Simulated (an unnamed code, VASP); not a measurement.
**CuCl in VASP and in the unnamed code**

File INCAR:

```
PREC = Accurate ; ENCUT = 520
EDIFF = 1E-6 ; ISMEAR = 0
SIGMA = 0.03 ; LREAL = F
LASPH = T ; NELM = 100
ALGO = Normal ; ISIF = 2
LWAVE = F ; LCHARG = F
GGA = PE ; NBANDS = 16
```

The input KPOINTS:

```
Automatic mesh
0
Gamma
  12 12 12
```

The input POSCAR:

```
CuCl
1.0
    0.0000000000      2.6836929000      2.4281031000
    2.6836929000      0.0000000000      2.4281031000
    2.6836929000      2.6836929000      0.0000000000
Cu Cl
1 1
Direct
    0.0000000000      0.0000000000      0.0000000000
    0.5000000000      0.5000000000      0.5000000000
```

Input for the unnamed code:

```yaml
crystal:
  lattice:
    - [0.0, 2.6836929, 2.4281031]
    - [2.6836929, 0.0, 2.4281031]
    - [2.6836929, 2.6836929, 0.0]
  atoms:
    - { symbol: Cu, position: [0.0, 0.0, 0.0] }
    - { symbol: Cl, position: [0.5, 0.5, 0.5] }
basis:
  ecutwfc: 420
kpoints:
  mp_grid: { grid: [12, 12, 12] }
hamiltonian:
  xc: pbe
scf:
  occupations: { method: gaussian, width: 0.03 }
output:
  forces: true
  stress: true
  eigenvalues: true
```

Change from the starting cell: strain +0.050 along x and y, -0.050 along z, atoms carried along.

Alike in both runs: task single point; functional PBE; k mesh 12 × 12 × 12; occupations gaussian, width 0.03 eV; no spin polarisation.

|  | VASP | unnamed code |
| --- | --- | --- |
| version | VASP 6.6.1 | unnamed code |
| potentials or method | VASP PAW PBE potentials, release 64 (Cu, Cl) | scalar-relativistic, plane waves, PAW |
| plane-wave cutoff (eV) | 520 | 420 |
| valence electrons in the cell | 18 | 26 |

|  | VASP | unnamed code | unnamed code less VASP |
| --- | --- | --- | --- |
| gap on the k mesh at the Fermi level (eV) | 0.14 | 0.14 | +0.004 |
| least direct gap on the mesh (eV) | 1.65 | 1.66 | +0.006 |
| pressure (GPa) | -0.7 | -0.6 | +0.11 |
| largest component of the traceless stress (GPa) | 0.37 | 0.43 | +0.054 |

The two sets of potentials don't hold the same shells in valence.

A k mesh can miss the band edges.
